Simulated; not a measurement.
The cell is COD entry 9008622, as deposited and not checked against the literature; nothing was relaxed.

CsH: DFT, PBEsol, PAW with the program's default frozen-core files, scalar-relativistic.

Command: `dft run input.yaml --threads 1 --pin off --max-ram 3072MiB --backend cpu --events-out ev --progress --plain --runs-dir out` The run took 9.8 s on 1 thread of Arm Neoverse V2, on a shared host, peak memory 0.37 GiB.

```yaml
crystal:
  lattice:
    - [0.0, 3.188, 3.188]
    - [3.188, 0.0, 3.188]
    - [3.188, 3.188, 0.0]
  atoms:
    - { symbol: Cs, position: [0.0, 0.0, 0.0] }
    - { symbol: H, position: [0.5, 0.5, 0.5] }
kpoints:
  mp_grid: { grid: [8, 8, 8] }
  band_path:
    path:
      - [0.0, 0.0, 0.0]
      - [0.5, 0.0, 0.5]
      - [0.625, 0.25, 0.625]
      - [0.375, 0.375, 0.75]
      - [0.0, 0.0, 0.0]
      - [0.5, 0.5, 0.5]
      - [0.5, 0.25, 0.75]
      - [0.5, 0.0, 0.5]
    npoints: 14
scf:
  occupations: { method: fermi_dirac, width: 0.03 }
hamiltonian:
  xc: pbesol
  pseudopotentials: { kind: paw }
output:
  forces: true
  stress: true
  eigenvalues: true
  efg: { contact_densities: true }
  populations: true
  bader: true
  dos: { projected: true, de: 0.2, e_range: [-14, 8] }
  write_density: true
  write_potential: true
  elf: true
  volumetric_format: npy
```

Output:

```
Cs: output.efg is read without spin–orbit coupling, which moves field gradients at and beside such atoms by some per cent and up to a factor of two; PAW files take it under magnetization.noncollinear and magnetization.spin_orbit
Engine: dft
Pseudopotentials: kind: paw
Pseudopotential: Cs, paw, valence charge 9, recommended cutoff 420 eV (normal)
Pseudopotential: H, paw, valence charge 1, recommended cutoff 420 eV (normal)
Functional definition: PBEsol
  exchange = pbesol_x
  correlation = pbesol_c
Crystal: 2 atoms, lattice volume = 64.801 Å³
Basis set: ecut = 420 eV, 1243 PW (Γ), exchange–correlation on 64×64×64 points (8 copies of the dense FFT grid, shifted against one another)
Bands: 9, of which v1, the nominal top of the filled ones, is band 5 counted from 1 (4 counted from 0)
Symmetry: 48 space group operations
Space group: Fm-3m (ITA 225), of the structure as read, at distance tolerance 4.0e-5 Å
k-points: 29 of 512
Non-local potential: Cs, projectors of the file, l = 0: 3, l = 1: 2, l = 2: 2, l = 3: 2
Non-local potential: H, projectors of the file, l = 0: 2, l = 1: 1
PAW form: soft (Blöchl's): semilocal exchange-correlation on the pseudo side does not see the compensation charge
PAW frozen core: Cs, regenerated for the run's functional, and the local potential with it (the file was generated under x = pbe(κ = 0.804, μ = 0.2195149727645171), c = pbe(β = 0.06672455060314922))
PAW one-centre angular grid: Cs, 194 points (default); XC on 64 Gauss nodes
PAW one-centre angular grid: H, 110 points (default); XC on 64 Gauss nodes
Initial density: superposition of atomic densities (neutral atoms: chi_scale 0, normalization atom), corrected by the library's trained network
Initial wavefunctions: pseudopotential atomic-orbital guess
Functional: x = pbesol(κ = 0.804, μ = 0.12345679012345678), c = pbesol(β = 0.046)
SCF iter   1: F=—  HF=-5601.797678 eV  |F-HF|=—  |Δ(HF+E_count)|=         —  Δρ=4.35e-3  dr2=1.28e-2  ethr=1.77e-3  ⟨swp⟩=6.6  Hψ=2212  notcnv=0
preconditioner: auto → none  [insulator: Δε(μ)=2.025 eV  Ē_g=11.355 eV  σ=0.030 eV  W_gap=1.00  n_scr=14 (ndim 8)  ℏωp=13.0 eV  f_vac=0.018  D(μ)=0.00/eV (n_scr^D=0)  ε∞_Penn≈2.3]
SCF iter   2: F=—  HF=-5601.793597 eV  |F-HF|=—  |Δ(HF+E_count)|=   4.08e-3  Δρ=9.05e-4  dr2=4.69e-4  ethr=1.28e-4  ⟨swp⟩=2.1  Hψ=617  notcnv=0
SCF iter   3: F=—  HF=-5601.793536 eV  |F-HF|=—  |Δ(HF+E_count)|=   6.09e-5  Δρ=2.08e-4  dr2=2.03e-5  ethr=4.69e-6  ⟨swp⟩=2.0  Hψ=289  notcnv=0
SCF iter   4: F=—  HF=-5601.793541 eV  |F-HF|=—  |Δ(HF+E_count)|=   5.49e-6  Δρ=5.02e-5  dr2=8.69e-7  ethr=2.03e-7  ⟨swp⟩=2.0  Hψ=402  notcnv=0
iter 5 did not close the SCF: its close was put off for the readings that it lacked (scf_convergence_deferred on its scf_iter line)
SCF iter   5: F=-5601.793542 eV  HF=-5601.793542 eV  |F-HF|=1.51e-8  |Δ(HF+E_count)|=   4.54e-7  Δρ=6.64e-6  dr2=2.20e-8  ethr=8.69e-9  ⟨swp⟩=2.4  Hψ=391  notcnv=0
SCF iter   6: F=-5601.793542 eV  HF=-5601.793542 eV  |F-HF|=3.40e-10  |Δ(HF+E_count)|=   9.08e-9  Δρ=6.22e-7  dr2=2.54e-10  ethr=2.20e-10  ⟨swp⟩=6.0  Hψ=1346  notcnv=0
SCF 1 converged in 6 iterations: F = -5601.793542 eV  dr2 = 2.54e-10
  greatest PAW one-centre occupation: 0.927 electrons in one spin orbital (limit 2), on the Cs atom at site 0 (counted from 0), in its partial waves of l = 0
NSCF: frozen V_eff on 99 k-points
SCF converged after 6 iterations
Free energy (F): -5601.793542 eV
Harris-Foulkes:  -5601.793542 eV  (|F-HF|=3.40e-10)
Internal energy: -5601.793542 eV  (E = F + TS)
E sigma→0 (E₀):  -5601.793542 eV
Fermi energy:    4.305912 eV
--- Per-component energies (eV) ---
  E_band       = -61.114563
  E_kinetic    = 154.915697
  E_local      = -265.801693  (includes V_loc(G=0)·N_el)
  E_nonlocal   = 32.392287
  E_hartree    = 88.541022
  E_xc         = -181.415677
  E_vxc        = -137.489882  (∫ρ·V_xc dr)
  E_paw        = -4983.883562  (= ΣΔE_a)
  E_vpaw       = -22.212140  (= ΣTr[D̂ρ^β])
  E_aug_tail   = -0.001048  (compensation charges beyond the density's cutoff)
  E_ewald      = -446.684729
  E_core_change = 0.144160  (= ΣΔE_core)
  E_smearing   = -0.000000  (= −TS)
  E_closure    = 0.000000  (closes the sum)
  Σ components = -5601.793542   (vs F -5601.793542, Δ=0.00e0)
--- Forces (eV/Å), atoms counted from 1 ---
  atom   1  Cs    -0.00000000     0.00000000    -0.00000000
  atom   2  H      0.00000000    -0.00000000     0.00000000
  max |Σ_I F_I| component: 1.14e-30 eV/Å
--- Stress (GPa, compression-positive) ---
       -0.523244       0.000000      -0.000000
       -0.000000      -0.523244      -0.000000
        0.000000      -0.000000      -0.523244
  P = ⅓ Tr σ = -0.5232 GPa (-5.232 kbar)
--- PAW observables at the nuclei: V_zz in 10²¹ V/m², potentials from the cell's mean, atoms counted from 1 ---
  atom   1  Cs V_zz =    -0.000000   η = 0.0000   by run symmetry: forbidden
            electrostatic potential = -9371.789230 V   contact ρ = 1897992.157846 e/Å³
  atom   2  H  V_zz =    -0.000000   η = 0.0000   by run symmetry: forbidden
            electrostatic potential = -41.333022 V   contact ρ = 2.442967 e/Å³
--- Band table (eV; the first three rows and the last of 29) ---
  k-point 0: bands = ["-18.2119", "-4.6491", "-4.6491", "-4.6491", "1.4556", "8.3716", "8.3716", "8.3716", "9.0462"]
  k-point 1: bands = ["-18.2006", "-4.7920", "-4.6632", "-4.6632", "1.6986", "7.8454", "8.4799", "8.4799", "8.8459"]
  k-point 2: bands = ["-18.1731", "-5.1065", "-4.6968", "-4.6968", "2.2830", "6.7462", "8.3918", "8.3918", "8.9993"]
  k-point 28: bands = ["-18.1085", "-5.1574", "-5.1574", "-4.9687", "2.4959", "7.3155", "7.3155", "8.3094", "11.5372"]
--- Löwdin populations: 2 sites ---
  site symbol       q [e]
     0     Cs      8.3250
     1      H      1.5931
  spilling = 0.008194 (of n_electrons = 10.000000)
--- Bader charges: 2 sites ---
  site symbol  charge [e]  shift [e]
     0     Cs      0.7270     0.0000
     1      H     -0.7270     0.0000
  estimated error of the sums over rays = 1.0e-4 e
```

populations.tsv:

```
# site	symbol	l	j	q
# orbitals = lowdin
# n_electrons = 10.000000
# spilling = 0.008194
0	Cs	0_5S	-	1.951853
0	Cs	0_6S	-	0.410263
0	Cs	1_5P	-	5.962850
1	H	0_1S	-	1.593099
```

bader_charges.tsv:

```
# site	symbol	x_ang	y_ang	z_ang	partial_charge_e	electrons	volume_ang3	relative_density_drop	shared_charge_e	partial_wave_shift_e
# quadrature_error_electrons = 1.0e-4
0	Cs	0.0000	0.0000	0.0000	0.72699	54.27301	43.64	-	0.72699	0.00000
1	H	3.1880	3.1880	3.1880	-0.72699	1.72699	20.70	-	-0.72699	0.00000
```
